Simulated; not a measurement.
NaBi:

```
Bi Na
1.0
     3.40520    0.00000    0.00000
     0.00000    3.40520    0.00000
     0.00000    0.00000    4.86714
Bi Na
1 1
Direct
  0.00000 0.00000 0.00000
  0.50000 0.50000 0.50000
```

The cell is a database's computed one.

- Program: an electronic-structure code
- Task: relaxation of cell and atoms
- Functional: PBEsol
- Dispersion: D3(BJ)
- Potentials or basis: built-in PAW
- Cutoff: 420 eV (not typed: the program's choice for these potentials)
- k mesh: 8 × 8 × 6
- Occupations: fermi-dirac, width 0.05 eV
- Spin: no spin polarisation

At the start: volume 28.22 Å³/atom.

Problem. Where does the relaxation end?

Solution. It ends after 5 steps and the volume is 25.86 Å³/atom (-8.4 %); space group P4/mmm (No. 123, to 0.05 Å).

The path:
| step | energy change (eV) | largest force (eV/Å) | volume (Å³) |
| --- | --- | --- | --- |
| 1 | 0.0000 | 0.0000 | 56.44 |
| 2 | -0.0407 | 0.0000 | 52.77 |
| 3 | -0.0436 | 0.0000 | 51.65 |
| 4 | -0.0438 | 0.0000 | 51.72 |
| 5 | -0.0432 | 0.0000 | 51.72 |

Final structure:
```
Bi Na
1.0
     3.32069    0.00000    0.00000
     0.00000    3.32069    0.00000
     0.00000    0.00000    4.69031
Bi Na
1 1
Direct
  0.00000 0.00000 0.00000
  0.50000 0.50000 0.50000
```

Caveat: the plane-wave basis is chosen anew once the cell has moved, so the energies of steps on either side of that aren't comparable; pairwise dispersion overbinds metals, which lowers pressure and volume; the PAW data sets come from PBE, with cores solved anew for the run's functional, which leaves a small shift of forces and pressure.

The PBEsol+D3(BJ) cell relaxation behind this (2 atoms in its input) took 25 s on 2 threads of Intel Xeon at 2.5 GHz (Skylake/Cascade Lake), with a peak memory of 0.41 GiB. The command was `dft run input.yaml --threads 2 --pin off --max-ram 5632MiB --backend cpu --events-out ev --progress --plain --runs-dir out`. The host was shared with other jobs. The program was a development build.
